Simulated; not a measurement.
The system is TlBr.

```
Tl Br
1.0
     0.00000    3.34204    3.34204
     3.34204    0.00000    3.34204
     3.34204    3.34204    0.00000
Tl Br
1 1
Direct
  0.00000 0.00000 0.00000
  0.50000 0.50000 0.50000
```

The cell comes from a database or a generator and needn't be the stable form of this composition.

```yaml
Program: an electronic-structure code
Task: relaxation of cell and atoms
Functional: LDA
Potentials_or_basis: all-electron LAPW, scalar-relativistic
Basis_error_allowed: 0.001 eV/atom
k_mesh: 7 × 7 × 7
Occupations: fermi-dirac, width 0.05 eV
Spin: no spin polarisation
```

At the start: volume 37.33 Å³/atom.

Problem. Where does the relaxation end?

Solution. Over 5 steps the energy falls by 35.0 meV/atom and the volume is 33.13 Å³/atom (-11.2 %); space group Fm-3m (No. 225, to 0.05 Å).

Step by step:
```csv
step,energy change (eV),largest force (eV/Å),volume (Å³)
1,0.0000,0.0000,74.66
2,-0.0584,0.0000,69.38
3,-0.0689,0.0000,65.28
4,-0.0700,0.0000,66.26
5,-0.0700,0.0000,66.26
```

Final structure:
```
Tl Br
1.0
     0.00000    3.21181    3.21181
     3.21181    0.00000    3.21181
     3.21181    3.21181    0.00000
Tl Br
1 1
Direct
  0.00000 0.00000 0.00000
  0.50000 0.50000 0.50000
```

Time and hardware: the LDA cell relaxation behind this (2 atoms in its input) took 20 s (wall time) on one thread of Arm Neoverse V1, with a peak memory of 0.28 GiB. Launch command: `dft run input.yaml --threads 1 --pin off --max-ram 3072MiB --backend cpu --events-out ev --progress --plain --runs-dir out`. The host was shared, and the program was a development build.
